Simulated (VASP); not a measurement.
# GaS in VASP: further runs

Runs on GaS. Level: PBE. Tasks: single point.

Program: VASP 6.6.1. These are calculated values, not measurements. Logs are shortened: lines on timing, memory, paths and dates and some standing lists are left out, and cuts for length are marked.

### Step 1. Starting point

The cell holds a slab with vacuum, 8 atoms: a = 3.589 Å, b = 3.589 Å, c = 30.331 Å, α = 90.00°, β = 90.00°, γ = 120.00°.

### Step 2. Single point, PBE, spin-orbit coupling, no magnetisation

INCAR reads:

```
PREC = Accurate
ENCUT = 520
EDIFF = 1E-7
ISMEAR = 0
SIGMA = 0.05
LREAL = False
LASPH = True
NELM = 60
ALGO = Fast
ISIF = 2
LWAVE = False
LCHARG = False
MAGMOM = 0 0 0 0 0 0 0 0 0 0 0 0 0 0 0 0 0 0 0 0 0 0 0 0
LORBIT = 11
LSORBIT = True
GGA_COMPAT = False
LDIPOL = True
IDIPOL = 3
DIPOL = 0.5 0.5 0.500
GGA = PE
NBANDS = 94
LVHAR = True
LVACPOTAV = True
```

KPOINTS reads:

```
Automatic mesh
0
Gamma
  12 12 1
```

POSCAR reads:

```
GaS                                     
1.0
    3.5890998265     -0.0000000000      0.0000000000
   -1.7945499132      3.1082516239      0.0000000000
   -0.0000000000      0.0000000000     30.3305878412
  Ga              S             
     4     4
Direct
     0.3333333329999988    0.6666666670000012    0.3321348615746102
     0.3333333329999988    0.6666666670000012    0.4128980082686711
     0.6666666670000012    0.3333333329999988    0.5871019917313289
     0.6666666670000012    0.3333333329999988    0.6678651384253899
     0.6666666670000012    0.3333333329999988    0.2960529586706778
     0.6666666670000012    0.3333333329999988    0.4488451219112820
     0.3333333329999988    0.6666666670000012    0.5511548780887182
     0.3333333329999988    0.6666666670000012    0.7039470413293223
```

Potentials or basis: VASP PAW PBE potentials, release 64 (Ga_d, S).

Run with:

```
$ cat potpaw_PBE.64/Ga_d/POTCAR potpaw_PBE.64/S/POTCAR > POTCAR
$ mpirun -np 1 vasp_ncl > vasp.out
```

OUTCAR:

```text
PREC = Accurate
   ENCUT = 520
   EDIFF = 1E-7
   ISMEAR = 0
   LREAL = False
   LASPH = True
   NELM = 60
   ISIF = 2
   LORBIT = 11
   LSORBIT = True
   GGA = PE

 ion  position               nearest neighbor table
   1  0.333  0.667  0.332-   5 2.34   5 2.34   5 2.34   2 2.45
   2  0.333  0.667  0.413-   6 2.34   6 2.34   6 2.34   1 2.45
   3  0.667  0.333  0.587-   7 2.34   7 2.34   7 2.34   4 2.45
   4  0.667  0.333  0.668-   8 2.34   8 2.34   8 2.34   3 2.45
   5  0.667  0.333  0.296-   1 2.34   1 2.34   1 2.34
   6  0.667  0.333  0.449-   2 2.34   2 2.34   2 2.34
   7  0.333  0.667  0.551-   3 2.34   3 2.34   3 2.34
   8  0.333  0.667  0.704-   4 2.34   4 2.34   4 2.34

  LATTYP: Found a hexagonal cell.
 ALAT       =     3.5890998265
 C/A-ratio  =     8.4507506917

  Lattice vectors:

 A1 = (   3.5890998265,   0.0000000000,   0.0000000000)
 A2 = (  -1.7945499132,   3.1082516239,   0.0000000000)
 A3 = (   0.0000000000,   0.0000000000,  30.3305878412)

Analysis of symmetry for initial positions (statically):
=====================================================================
 Subroutine PRICEL returns:
 Original cell was already a primitive cell.

 Routine SETGRP: Setting up the symmetry group for a
 hexagonal supercell.

 Subroutine GETGRP returns: Found 12 space group operations
 (whereof 12 operations were pure point group operations)
 out of a pool of 24 trial point group operations.

The static configuration has the point symmetry D_3d.

Analysis of symmetry for dynamics (positions and initial velocities):
=====================================================================
 Subroutine PRICEL returns:
 Original cell was already a primitive cell.

 Routine SETGRP: Setting up the symmetry group for a
 hexagonal supercell.

 Subroutine GETGRP returns: Found 12 space group operations
 (whereof 12 operations were pure point group operations)
 out of a pool of 24 trial point group operations.

The dynamic configuration has the point symmetry D_3d.

Analysis of structural, dynamic, and magnetic symmetry:
=====================================================================
 Subroutine PRICEL returns:
 Original cell was already a primitive cell.

 Routine SETGRP: Setting up the symmetry group for a
 hexagonal supercell.

 Subroutine GETGRP returns: Found 12 space group operations
[... 1926 lines left out ...]
     -0.00000      2.07217     12.52344         0.000000     -0.000000     -0.000068
      1.79455      1.03608     17.80715         0.000000      0.000000      0.000068
      1.79455      1.03608     20.25674        -0.000000      0.000000      0.065637
      1.79455      1.03608      8.97946        -0.000000      0.000000     -0.080062
      1.79455      1.03608     13.61374        -0.000000     -0.000000     -0.015449
     -0.00000      2.07217     16.71685         0.000000      0.000000      0.015449
     -0.00000      2.07217     21.35113        -0.000000      0.000000      0.080062
 -----------------------------------------------------------------------------------
    total drift:                               -0.000000      0.000000      0.000000

  FREE ENERGIE OF THE ION-ELECTRON SYSTEM (eV)
  ---------------------------------------------------
  free  energy   TOTEN  =       -33.2854709250 eV

  energy  without entropy=      -33.2854709249  energy(sigma->0) =      -33.28547092

 vacuum level on the upper side and lower side of the slab         4.835         4.835

 Spin-Orbit-Coupling matrix elements

 Ion:    1  E_soc:     -0.0110645
 l=   1
     0.0000000    -0.0010563    -0.0009093
    -0.0010563     0.0000000    -0.0010563
    -0.0009093    -0.0010563     0.0000000
 l=   2
     0.0000000    -0.0001661     0.0000000    -0.0001661    -0.0006670
    -0.0001661     0.0000000    -0.0005077    -0.0001635    -0.0001661
     0.0000000    -0.0005077     0.0000000    -0.0005077     0.0000000
    -0.0001661    -0.0001635    -0.0005077     0.0000000    -0.0001661
    -0.0006670    -0.0001661     0.0000000    -0.0001661     0.0000000
 l=   3
     0.0000000     0.0000000     0.0000000     0.0000000     0.0000000     0.0000000     0.0000000
     0.0000000     0.0000000     0.0000000     0.0000000     0.0000000     0.0000000     0.0000000
     0.0000000     0.0000000     0.0000000     0.0000000     0.0000000     0.0000000     0.0000000
     0.0000000     0.0000000     0.0000000     0.0000000     0.0000000     0.0000000     0.0000000
[... 129 lines left out ...]
 l=   2
     0.0000000     0.0000000     0.0000000     0.0000000     0.0000000
     0.0000000     0.0000000     0.0000000     0.0000000     0.0000000
     0.0000000     0.0000000     0.0000000     0.0000000     0.0000000
     0.0000000     0.0000000     0.0000000     0.0000000     0.0000000
     0.0000000     0.0000000     0.0000000     0.0000000     0.0000000
 l=   3
     0.0000000     0.0000000     0.0000000     0.0000000     0.0000000     0.0000000     0.0000000
     0.0000000     0.0000000     0.0000000     0.0000000     0.0000000     0.0000000     0.0000000
     0.0000000     0.0000000     0.0000000     0.0000000     0.0000000     0.0000000     0.0000000
     0.0000000     0.0000000     0.0000000     0.0000000     0.0000000     0.0000000     0.0000000
     0.0000000     0.0000000     0.0000000     0.0000000     0.0000000     0.0000000     0.0000000
     0.0000000     0.0000000     0.0000000     0.0000000     0.0000000     0.0000000     0.0000000
     0.0000000     0.0000000     0.0000000     0.0000000     0.0000000     0.0000000     0.0000000

 total charge

# of ion       s       p       d       tot
------------------------------------------
    1        0.875   0.764  10.014  11.653
    2        0.875   0.765  10.015  11.655
    3        0.875   0.765  10.015  11.655
    4        0.875   0.764  10.014  11.653
    5        1.347   2.376   0.000   3.723
    6        1.348   2.377   0.000   3.725
    7        1.348   2.377   0.000   3.725
    8        1.347   2.376   0.000   3.723
--------------------------------------------------
tot          8.891  12.564  40.058  61.513

 magnetization (x)

# of ion       s       p       d       tot
------------------------------------------
    1       -0.000  -0.000  -0.000  -0.000
    2       -0.000   0.000   0.000  -0.000
    3        0.000   0.000   0.000   0.000
    4       -0.000  -0.000  -0.000  -0.000
    5        0.000   0.000   0.000   0.000
    6        0.000   0.000   0.000   0.000
    7        0.000   0.000   0.000   0.000
    8        0.000   0.000   0.000   0.000
--------------------------------------------------
tot         -0.000  -0.000  -0.000  -0.000

 magnetization (y)

# of ion       s       p       d       tot
------------------------------------------
    1        0.000   0.000   0.000   0.000
    2        0.000   0.000   0.000   0.000
    3        0.000   0.000   0.000   0.000
    4        0.000   0.000   0.000   0.000
    5        0.000  -0.000   0.000  -0.000
    6        0.000  -0.000   0.000  -0.000
    7        0.000   0.000   0.000   0.000
    8        0.000  -0.000   0.000  -0.000
--------------------------------------------------
tot          0.000   0.000   0.000   0.000

 magnetization (z)

# of ion       s       p       d       tot
------------------------------------------
    1        0.000   0.000   0.000   0.000
    2        0.000   0.000   0.000   0.000
    3        0.000   0.000   0.000   0.000
    4        0.000   0.000   0.000   0.000
    5        0.000   0.000   0.000   0.000
    6        0.000   0.000   0.000   0.000
    7        0.000   0.000   0.000   0.000
    8        0.000   0.000   0.000   0.000
--------------------------------------------------
tot          0.000   0.000   0.000   0.000
```

OSZICAR:

```text
N       E                     dE             d eps       ncg     rms          rms(c)
DAV:   1     0.816513256783E+03    0.81651E+03   -0.32669E+04  3844   0.185E+03
DAV:   2     0.132254337261E+03   -0.68426E+03   -0.65681E+03  4036   0.502E+02
DAV:   3    -0.165490810820E+02   -0.14880E+03   -0.14307E+03  4584   0.192E+02
[... 19 lines left out ...]
RMM:  23    -0.332854688610E+02   -0.18190E-05   -0.72221E-08  2993   0.126E-03    0.434E-04
RMM:  24    -0.332854698735E+02   -0.10126E-05   -0.51789E-08  2937   0.814E-04    0.294E-04
RMM:  25    -0.332854704575E+02   -0.58399E-06   -0.26166E-08  2761   0.688E-04    0.120E-04
RMM:  26    -0.332854708484E+02   -0.39086E-06   -0.22029E-08  2430   0.495E-04    0.454E-05
RMM:  27    -0.332854709250E+02   -0.76561E-07   -0.90480E-09  2063   0.463E-04
   1 F= -.33285471E+02 E0= -.33285471E+02  d E =-.159489E-10  mag=     0.0000    -0.0000     0.0000
```

stdout:

```text
POSCAR found type information on POSCAR GaS
 POSCAR found :  2 types and       8 ions
 scaLAPACK will be used
 LDA part: xc-table for (Slater+PW92), standard interpolation
 POSCAR, INCAR and KPOINTS ok, starting setup
 FFT: planning ... GRIDC
 FFT: planning ... GRID_SOFT
 FFT: planning ... GRID
 WAVECAR not read
 entering main loop
 -----------------------------------------------------------------------------
|                                                                             |
|           W    W    AA    RRRRR   N    N  II  N    N   GGGG   !!!           |
|           W    W   A  A   R    R  NN   N  II  NN   N  G    G  !!!           |
|           W    W  A    A  R    R  N N  N  II  N N  N  G       !!!           |
|           W WW W  AAAAAA  RRRRR   N  N N  II  N  N N  G  GGG   !            |
|           WW  WW  A    A  R   R   N   NN  II  N   NN  G    G                |
|           W    W  A    A  R    R  N    N  II  N    N   GGGG   !!!           |
|                                                                             |
|     Did not find any points to average over, which means that no vacuum     |
|     field-free region was found. Please increase the size of  your cell     |
|     in the dimension of the dipole correction to obtain accurate            |
|     workfunction values.                                                    |
|                                                                             |
 -----------------------------------------------------------------------------
```

Wall time 67 min (1 thread of Intel Xeon Platinum 8488C (Sapphire Rapids), shared host); peak memory 1.6 GiB.

Results:

```yaml
Free_energy: -33.2855 eV
Largest_force: 0.080 eV/Å
Valence_electrons_inside_the_program's_atomic_spheres: Ga 11.65; S 3.72, 3.73
Work_function_of_the_upper_face: 5.73 eV
Work_function_of_the_lower_face: 5.73 eV
```

Forces on the atoms (eV/Å):
```
Ga   0.000  0.000 -0.066
Ga   0.000  0.000  0.000
Ga   0.000  0.000  0.000
Ga   0.000  0.000  0.066
S    0.000  0.000 -0.080
S    0.000  0.000 -0.015
S    0.000  0.000  0.015
S    0.000  0.000  0.080
```

### Step 3. Single point, PBE

INCAR reads:

```
PREC = Accurate
ENCUT = 500
EDIFF = 1E-7
ISMEAR = 0
SIGMA = 0.05
LREAL = False
LASPH = True
NELM = 60
ALGO = Fast
ISIF = 2
LWAVE = False
LCHARG = False
LDIPOL = True
IDIPOL = 3
DIPOL = 0.5 0.5 0.500
GGA = PE
NBANDS = 28
LVHAR = True
LVACPOTAV = True
```

KPOINTS reads:

```
Automatic mesh
0
Gamma
  18 18 1
```

POSCAR is that of step 2.

Potentials or basis: VASP PAW PBE potentials, release 64 (Ga, S).

Run with:

```
$ cat potpaw_PBE.64/Ga/POTCAR potpaw_PBE.64/S/POTCAR > POTCAR
$ mpirun -np 1 vasp_std > vasp.out
```

Wall time 10 min (1 thread of Intel Xeon Platinum 8488C (Sapphire Rapids), shared host); peak memory 0.61 GiB.

It converged, with:

```yaml
Free_energy: -33.2949 eV
Largest_force: 0.219 eV/Å
Band_gap_on_the_k_mesh: 2.09 eV, indirect (least direct gap 2.27 eV)
Ionisation_potential_of_the_upper_face: 5.95 eV
```

Forces on the atoms (eV/Å):
```
Ga   0.000  0.000  0.049
Ga   0.000  0.000 -0.115
Ga   0.000  0.000  0.115
Ga   0.000  0.000 -0.049
S    0.000  0.000 -0.219
S    0.000  0.000  0.126
S    0.000  0.000 -0.126
S    0.000  0.000  0.219
```

Levels at points of the mesh, in eV from the valence-band top:
```csv
k point,band 15,band 16,band 17,band 18,band 19,band 20,band 21,band 22
"(0.00, 0.00, 0.00)",-1.04,-1.04,-0.73,-0.03,2.24,2.61,3.33,3.44
"(0.50, 0.00, 0.00)",-2.20,-2.06,-1.65,-1.39,2.09,2.27,2.41,2.68
```

A hybrid or GW would open this gap; PBE tends to underestimate it.
